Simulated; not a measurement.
An input (plane waves, PAW) for FeClO that has something wrong with it:

```yaml
crystal:
  lattice:
    - [3.3054657382, 0.0, 0.0]
    - [0.0, 3.7849384671, 0.0]
    - [0.0, 0.0, 8.7423472114]
  atoms:
    - { symbol: fe, position: [0.5, 0.0, 0.103792043], spin: 5.0, spin_axis: [0.0, 0.0, 1.0] }
    - { symbol: Fe, position: [0.0, 0.5, 0.896207957], spin: 5.0, spin_axis: [0.0, 0.0, 1.0] }
    - { symbol: Cl, position: [0.0, 0.0, 0.2983636763] }
    - { symbol: Cl, position: [0.5, 0.5, 0.7016363237] }
    - { symbol: O, position: [0.0, 0.0, 0.945906129] }
    - { symbol: O, position: [0.5, 0.5, 0.054093871] }
basis:
  ecutwfc: 420
  ecutrho_ratio: 4
kpoints:
  mp_grid: { grid: [8, 8, 4] }
hamiltonian:
  xc: pbe
scf:
  occupations: { method: gaussian, width: 0.05 }
  max_iter: 100
output:
  forces: true
  stress: true
magnetization:
  noncollinear: true
  spin_orbit: true
```

Launched as:
```sh
dft run input.yaml --threads 4 --pin off --max-ram 7168MiB --backend cpu --events-out ev --progress --plain --runs-dir out
```

**Question.** What is wrong with it?

**Answer.** An unknown element. Against the sound input: crystal.atoms[0].symbol: "Fe" → "fe" (the cap on iterations is only a precaution).

What the program printed:

```
Error: YAML parse error: error: line 7 column 17: `fe` is not an element symbol (H … Og, case-exact)
```

The input was refused before any iteration. It ran for 0.02 s on 4 threads of Arm Neoverse V2, with other jobs on the host, peak memory 0.02 GiB. The run before the change (PBE with spin–orbit coupling, 420 eV, 8×8×4 mesh) gave:

```tsv
run	P (GPa)	gap on the mesh (eV)	cell moment (μB)	largest force component (eV/Å)
sound	0.0	metal	8.69	0.009
```

The two runs also differ in their start: the sound one had the moments 3.89, 3.89, 0.00, 0.00, 0.00, 0.00 μB typed, and went on from the state of an earlier run.

The chain of runs began from a cell as deposited in COD, expanded in volume. The relaxation kept the space group but changed the cell's proportions, one axis by 9 % at equal volume, so the results may not describe the measured structure. The database's entry of this formula in the relaxed cell's space group, Pmmn, has axes of 3.302 × 3.780 × 7.917 Å and 16.47 Å³/atom (1970), the relaxed one 3.305 × 3.785 × 8.742 Å and 18.23.

Of that run: The structure is built of weakly bound layers, and this functional has no dispersion term, so their spacing and all that hangs on it (volume, the soft elastic constants, low modes, dielectric constants) are poorly given. Compounds of this kind are often insulators, Mott or charge-transfer ones with an open 3d shell, so the metal found may come from the functional, which lacks a U or exact exchange, or from the structure. No antiparallel order was tried.
